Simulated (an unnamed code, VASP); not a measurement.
**Cross-check of K2PdC2 (P-3m1) between VASP and the unnamed code**

Wanted: the spread between two codes on one cell, functional and k mesh. The cell is taken from a series of runs on this material, whose earlier steps may have relaxed, scaled, displaced or heated it; both programs get it as it stands.

Method: plane waves, with VASP 6.6.1 beside it; PBEsol, in the unnamed code.

## 1. Set-up

It takes space group P-3m1 (No. 164, trigonal). The conventional cell has a = 5.118 Å, b = 5.118 Å, c = 5.258 Å, α = 90.00°, β = 90.00°, γ = 120.00°. K has 6 C at 3.00 to 3.45 Å and 3 Pd at 3.30 Å nearest. Nearest to Pd lie 4 C at 2.00 to 3.26 Å and 6 K at 3.30 Å. C has 1 C at 1.26 Å and 2 Pd at 2.00 to 3.26 Å and 6 K at 3.00 to 3.45 Å nearest. Farther neighbours are not listed.

As a file:

```cif
data_structure
_symmetry_space_group_name_H-M 'P-3m1'
_symmetry_Int_Tables_number 164
_cell_length_a 5.1182
_cell_length_b 5.1182
_cell_length_c 5.2581
_cell_angle_alpha 90.000
_cell_angle_beta 90.000
_cell_angle_gamma 120.000
_cell_volume 119.29
loop_
_atom_site_label
_atom_site_type_symbol
_atom_site_symmetry_multiplicity
_atom_site_Wyckoff_symbol
_atom_site_fract_x
_atom_site_fract_y
_atom_site_fract_z
_atom_site_occupancy
K1 K 2 d 0.66667 0.33333 0.72020 1
Pd1 Pd 1 a 0.00000 0.00000 0.00000 1
C1 C 2 c 0.00000 0.00000 0.62020 1
```

## 2. VASP: relaxation of cell and atoms, PBEsol

The relaxed volume is the usual yardstick between codes: in a stiff, nearly cubic crystal its relative difference is about their pressure difference at one cell divided by the bulk modulus.

Lines of VASP's logs that name or quote its potential files are left out.

Input file INCAR:

```
ALGO = Normal
EDIFF = 1E-6
EDIFFG = -0.005
ENCUT = 600
GGA = PS
IBRION = 2
ISIF = 3
ISMEAR = 0
LASPH = T
LCHARG = F
LREAL = F
LWAVE = F
NELM = 100
NSW = 80
PREC = Accurate
SIGMA = 0.01
```

Input file POSCAR:

```
K2PdC2
1.0
    5.1181841000      0.0000000000      0.0000000000
   -2.5590920000      4.4324774000      0.0000000000
    0.0000000000      0.0000000000      5.2581372000
K Pd C
2 1 2
Direct
    0.6666666700      0.3333333300      0.7201982100
    0.3333333300      0.6666666700      0.2798017900
    0.0000000000      0.0000000000      0.0000000000
    0.0000000000      0.0000000000      0.6201967800
    0.0000000000      0.0000000000      0.3798032200
```

Input file KPOINTS:

```
k-points
0
Gamma
  6 6 5
```

Potentials, in the order of the species: K_sv, Pd and C (PBE family, release 64).

Launch:

```bash
mpirun -np 1 vasp_std > vasp.out
```

Numbers of over 12 decimals in the logs are rounded to 6 here.

What it wrote:

```text
[banner, memory and clock lines left out]
POSCAR found type information on POSCAR K PdC
 POSCAR found :  3 types and       5 ions
|                                                                             |
|                                                                             |
|     You enforced a specific xc type in the INCAR file but a different       |
|     [... a line on the potential file left out ...]
|     I HOPE YOU KNOW WHAT YOU ARE DOING!                                     |
|                                                                             |

 LDA part: xc-table for (Slater+PW92), standard interpolation
 POSCAR, INCAR and KPOINTS ok, starting setup
 FFT: planning ... GRIDC
 FFT: planning ... GRID_SOFT
 FFT: planning ... GRID
 WAVECAR not read
 entering main loop
N       E                     dE             d eps       ncg     rms          rms(c)
DAV:   1     0.269402913322E+03    0.26940E+03   -0.18261E+04  1188   0.163E+03
DAV:   2    -0.834613337683E+01   -0.27775E+03   -0.26901E+03  1338   0.399E+02
DAV:   3    -0.305679625735E+02   -0.22222E+02   -0.22075E+02  1940   0.100E+02
DAV:   4    -0.312827440644E+02   -0.71478E+00   -0.71289E+00  1572   0.182E+01
DAV:   5    -0.313303273821E+02   -0.47583E-01   -0.47580E-01  1906   0.320E+00    0.131E+01
DAV:   6    -0.275914621099E+02    0.37389E+01   -0.11393E+01  1380   0.193E+01    0.608E+00
DAV:   7    -0.272763929414E+02    0.31507E+00   -0.43097E+00  1494   0.119E+01    0.486E+00
DAV:   8    -0.272398029037E+02    0.36590E-01   -0.47870E-01  1756   0.430E+00    0.259E+00
DAV:   9    -0.272279289159E+02    0.11874E-01   -0.64347E-02  1464   0.186E+00    0.313E-01
DAV:  10    -0.272291794131E+02   -0.12505E-02   -0.63328E-03  1542   0.511E-01    0.155E-01
DAV:  11    -0.272302555316E+02   -0.10761E-02   -0.23121E-03  1514   0.321E-01    0.562E-02
DAV:  12    -0.272303772059E+02   -0.12167E-03   -0.50688E-04  1498   0.169E-01    0.242E-02
DAV:  13    -0.272303983047E+02   -0.21099E-04   -0.57071E-05  1588   0.508E-02    0.143E-02
DAV:  14    -0.272304036655E+02   -0.53608E-05   -0.16386E-05  1458   0.224E-02    0.336E-03
DAV:  15    -0.272304039083E+02   -0.24275E-06   -0.19023E-06  1166   0.105E-02
   1 F= -.27230404E+02 E0= -.27230404E+02  d E =-.272304E+02
[... from here on, the cycles between the ionic steps are left out ...]
   2 F= -.27130386E+02 E0= -.27130386E+02  d E =0.100018E+00
   3 F= -.27235967E+02 E0= -.27235967E+02  d E =-.556354E-02
   4 F= -.27236157E+02 E0= -.27236157E+02  d E =-.190028E-03
   5 F= -.27239796E+02 E0= -.27239796E+02  d E =-.382885E-02
   6 F= -.27240047E+02 E0= -.27240047E+02  d E =-.250781E-03
   7 F= -.27240103E+02 E0= -.27240103E+02  d E =-.306422E-03
   8 F= -.27240171E+02 E0= -.27240171E+02  d E =-.687240E-04
   9 F= -.27240297E+02 E0= -.27240297E+02  d E =-.194638E-03
  10 F= -.27240315E+02 E0= -.27240315E+02  d E =-.211897E-03
  11 F= -.27240313E+02 E0= -.27240313E+02  d E =-.210535E-03
  12 F= -.27240316E+02 E0= -.27240316E+02  d E =-.213103E-03
  13 F= -.27240316E+02 E0= -.27240316E+02  d E =-.213279E-03
  14 F= -.27240316E+02 E0= -.27240316E+02  d E =-.213106E-03
  15 F= -.27240322E+02 E0= -.27240322E+02  d E =-.659190E-05
  16 F= -.27240335E+02 E0= -.27240335E+02  d E =-.194371E-04
  17 F= -.27240328E+02 E0= -.27240328E+02  d E =-.121965E-04
  18 F= -.27240337E+02 E0= -.27240337E+02  d E =-.208155E-04
  19 F= -.27240337E+02 E0= -.27240337E+02  d E =-.209286E-04
  20 F= -.27240337E+02 E0= -.27240337E+02  d E =-.210807E-04
       N       E                     dE             d eps       ncg     rms          rms(c)
DAV:   1    -0.272403387292E+02   -0.18843E-05   -0.40418E-05  1248   0.522E-02    0.580E-03
DAV:   2    -0.272403382937E+02    0.43544E-06   -0.25418E-06  1128   0.155E-02
  21 F= -.27240338E+02 E0= -.27240338E+02  d E =-.138749E-05
[... lines that VASP prints between these steps are left out, but for these:]
 ZBRENT: can't locate minimum, use default step
 ZBRENT: extrapolating
 ZBRENT: extrapolating
 ZBRENT: bracketing found
 ZBRENT: interpolating
 ZBRENT: bisectioning
 ZBRENT: interpolating
 ZBRENT: accuracy reached
 ZBRENT: can't locate minimum, use default step
 ZBRENT: increasing intervall
 ZBRENT: bracketing found
 ZBRENT: interpolating
 ZBRENT: interpolating
 ZBRENT: interpolating
 reached required accuracy - stopping structural energy minimisation
```

Hardware: 1 MPI rank of an x86-64 processor (model not recorded), shared host.

OUTCAR, selected parts (step 2):

```text
 ion  position               nearest neighbor table
   1  0.667  0.333  0.720-   3 3.30   3 3.30   3 3.30   2 3.75   2 3.75   2 3.75
   2  0.333  0.667  0.280-   3 3.30   3 3.30   3 3.30   1 3.75   1 3.75   1 3.75
   3  0.000  0.000  0.000-   4 2.00   5 2.00   1 3.30   2 3.30   2 3.30   1 3.30   1 3.30   2 3.30

   4  0.000  0.000  0.620-   5 1.26   3 2.00
   5  0.000  0.000  0.380-   4 1.26   3 2.00

----------------------------------------------------------------------------------------

  volume of cell :     119.2873

  direct lattice vectors                    reciprocal lattice vectors
     5.118184100  0.000000000  0.000000000     0.195381796  0.112803731  0.000000000
    -2.559092000  4.432477400  0.000000000     0.000000000  0.225607467  0.000000000
     0.000000000  0.000000000  5.258137200     0.000000000  0.000000000  0.190181420

 Following reciprocal coordinates:
            Coordinates               Weight
  0.000000  0.000000  0.000000      1.000000
  0.166667  0.000000  0.000000      6.000000
  0.333333  0.000000  0.000000      6.000000
  0.500000  0.000000  0.000000      3.000000
  0.166667  0.166667  0.000000      6.000000
  0.333333  0.166667  0.000000     12.000000
  0.333333  0.333333  0.000000      2.000000
  0.000000  0.000000  0.200000      2.000000
  0.166667  0.000000  0.200000      6.000000
  0.000000  0.166667  0.200000      6.000000
  0.333333  0.000000  0.200000      6.000000
  0.000000  0.333333  0.200000      6.000000
  0.500000  0.000000  0.200000      6.000000
  0.166667  0.166667  0.200000     12.000000
  0.333333  0.166667  0.200000     12.000000
 -0.166667  0.500000  0.200000     12.000000
  0.333333  0.333333  0.200000      4.000000
  0.000000  0.000000  0.400000      2.000000
  0.166667  0.000000  0.400000      6.000000
[...]
21       5.3545      0.00000
     22       6.1862      0.00000

 k-point    16 :      -0.1667    0.5000    0.2000
  band No.  band energies     occupation
      1     -28.6378      2.00000
      2     -28.6234      2.00000
      3     -12.6431      2.00000
      4     -12.3648      2.00000
      5     -12.3110      2.00000
      6     -12.1905      2.00000
      7     -12.1509      2.00000
      8     -12.1272      2.00000
      9     -11.5147      2.00000
     10      -5.0945      2.00000
     11      -2.2501      2.00000
     12      -2.0347      2.00000
     13      -1.8332      2.00000
     14      -0.2730      2.00000
     15      -0.1617      2.00000
     16      -0.0659      2.00000
     17       0.0024      2.00000
     18       0.5098      2.00000
     19       3.6004      0.00000
     20       4.4684      0.00000
     21       5.3817      0.00000
     22       6.0341      0.00000

 k-point    17 :       0.3333    0.3333    0.2000
  band No.  band energies     occupation
      1     -28.6305      2.00000
      2     -28.6305      2.00000
      3     -12.6715      2.00000
      4     -12.3444      2.00000
      5     -12.3444      2.00000
      6     -12.1580      2.00000
      7     -12.1580      2.00000
      8     -12.1337      2.00000
      9     -11.4976      2.00000
     10      -5.0838      2.00000
     11      -2.2348      2.00000
     12      -1.9360      2.00000
     13      -1.9360      2.00000
     14      -0.2149      2.00000
     15      -0.2149      2.00000
     16      -0.0244      2.00000
     17      -0.0244      2.00000
     18       0.5850      2.00000
     19       3.8432      0.00000
     20       3.8432      0.00000
     21       5.7231      0.00000
     22       5.7231      0.00000

 k-point    18 :       0.0000    0.0000    0.4000
  band No.  band energies     occupation
      1     -28.6469      2.00000
      2     -28.6167      2.00000
      3     -12.4377      2.00000
      4     -12.2580      2.00000
      5     -12.2318      2.00000
      6     -12.2318      2.00000
      7     -12.1644      2.00000
      8     -12.1644      2.00000
      9     -11.7141      2.00000
     10      -5.9083      2.00000
     11      -2.2506      2.00000
     12      -2.2506      2.00000
     13      -1.1894      2.00000
     14      -0.3247      2.00000
     15      -0.1045      2.00000
     16      -0.1045      2.00000
     17       0.9070      2.00000
     18       0.9070      2.00000
     19       3.9245      0.00000
     20       3.9245      0.00000
     21       4.8705      0.00000
     22       5.8575      0.00000

 [... further k-points ...]

------------------------ aborting loop because EDIFF is reached ----------------------------------------

  FORCE on cell =-STRESS in cart. coord.  units (eV):
  Direction    XX          YY          ZZ          XY          YZ          ZX
  --------------------------------------------------------------------------------------
  augment    92.54751    92.54751    85.40960     0.00000     0.00000    -0.00000
  -------------------------------------------------------------------------------------
  Total       -0.0130702     -0.0130702      0.0152414     -0.0000000      0.0000000      0.0000000
  in kB       -0.1785844     -0.1785844      0.2082503     -0.0000000      0.0000000      0.0000000
  external PRESSURE =      -0.0496395 kB  Pullay stress =       0.0000000 kB

 VOLUME and BASIS-vectors are now :
 -----------------------------------------------------------------------------
  energy-cutoff  :      600.00
  volume of cell :      117.26
      direct lattice vectors                 reciprocal lattice vectors
     5.090980230 -0.000000000  0.000000000     0.196425827  0.113406503 -0.000000000
    -2.545490066  4.408918159 -0.000000000     0.000000000  0.226813010  0.000000000
     0.000000000 -0.000000000  5.224154058    -0.000000000  0.000000000  0.191418551

 POSITION                                       TOTAL-FORCE (eV/Angst)
 -----------------------------------------------------------------------------------
      2.54549      1.46964      3.76254         0.000000     -0.000000     -0.001556
      0.00000      2.93928      1.46161        -0.000000      0.000000      0.001556
      0.00000      0.00000      0.00000         0.000000     -0.000000      0.000000
     -2.54549      4.40892      3.24787         0.000000      0.000000     -0.000450
      0.00000     -0.00000      1.97629         0.000000     -0.000000      0.000450
 -----------------------------------------------------------------------------------
    total drift:                               -0.000000      0.000000     -0.000000

  FREE ENERGIE OF THE ION-ELECTRON SYSTEM (eV)
  ---------------------------------------------------
  free  energy   TOTEN  =       -27.2403382937 eV

  energy  without entropy=      -27.2403382937  energy(sigma->0) =      -27.24033829

 reached required accuracy - stopping structural energy minimisation

[... 6 further parts left out ...]
```

(Continued in part 2 of 2.)

[Lines on the potential files, build, host, timing and source positions are cut from VASP's logs without a mark.]

[Logs are printed without paths, hosts, clocks, repeated set-up lines and the standing remarks that a program may print on its own settings, such as how far it seeks lower states.]

[Hosts, paths, dates, database ids (printed as entryN), source tags and the programs' standing remarks are cut or masked in the printed files.]

[VASP runs that did not converge can be left out without a line of their own.]
